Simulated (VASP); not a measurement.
HgTe: single point with PBEsol

HgTe:

```
Hg Te
1.0
     4.65544    0.00000    0.00000
    -2.32772    4.03173    0.00000
     0.00000    0.00000   10.42319
Hg Te
3 3
Direct
  0.31614 0.31614 0.00000
  0.00000 0.68386 0.66667
  0.68386 0.00000 0.33333
  0.48557 0.48557 0.50000
  0.00000 0.51443 0.16667
  0.51443 0.00000 0.83333
```

Measurements of this composition are mostly on another form, of space group No. 216.

```yaml
Program: VASP 6.6.1
Task: single point
Functional: PBEsol
Potentials_or_basis: VASP PAW PBE potentials, release 64 (Hg, Te)
Cutoff: 520 eV
k_mesh: 4 × 4 × 2
Occupations: gaussian, width 0.01 eV
Spin: no spin polarisation
```

The pressure is -1.4 GPa. The largest force is 0.020 eV/Å and the band gap on the k mesh is 0.59 eV, indirect (least direct gap 0.77 eV).

Forces in eV/Å, atoms in the order of the input:
```
Hg   0.010  0.017  0.000
Hg   0.010 -0.017  0.000
Hg  -0.020  0.000  0.000
Te  -0.007 -0.013  0.000
Te  -0.007  0.013  0.000
Te   0.015  0.000  0.000
```

Stress tensor (GPa, compression positive):
```
-1.27  0.00  0.00
 0.00 -1.27  0.00
 0.00  0.00 -1.80
```

Levels at points of the mesh, in eV from the valence-band top:
```
           k point  band 24  band 25  band 26  band 27  band 28  band 29  band 30  band 31
(0.00, 0.00, 0.00)    -1.24    -0.19    -0.18    -0.18     0.59     2.12     2.12     3.04
(0.50, 0.00, 0.00)    -2.03    -1.34    -1.06    -0.89     0.68     1.52     1.74     2.53
(0.00, 0.00, 0.50)    -1.28    -0.28    -0.28     0.00     1.41     1.41     2.04     2.62
(0.50, 0.00, 0.50)    -2.04    -1.93    -1.07    -0.80     0.97     1.56     2.30     2.59
```

Run time: 31 s on 1 thread of Intel(R) Xeon(R) 6975P-C (Granite Rapids), on a shared host, peak memory 0.32 GiB.

Caveat: the PAW data sets were made with another functional, which shifts forces and pressure a little; spin-orbit coupling is left out, which moves the levels of the heavy elements. A k mesh can miss the band edges.
